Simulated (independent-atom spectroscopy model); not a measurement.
MnIn₂S₄: electron backscattering and penetration

Material: MnIn₂S₄, density 4.485 g/cm³ (from a cell in the Crystallography Open Database). Monte Carlo simulation with 6000 electron tracks, free-atom Dirac elastic cross sections and the Joy-Luo stopping power; no straggling, secondaries or channelling.

Beam tilt 30° from the normal.

```csv
beam (keV),backscatter coefficient,mean exit energy / beam energy,depth holding 99 % of tracks (nm),median deposition depth (nm),radius holding 90 % of exits (nm)
5,0.35,0.71,210,63,120
10,0.37,0.71,630,190,350
20,0.37,0.72,2000,590,1200
```

Run: 1.1 s of CPU time on 1 thread of Intel(R) Xeon(R) Processor @ 2.60GHz (shared host), peak memory 0.87 GiB.
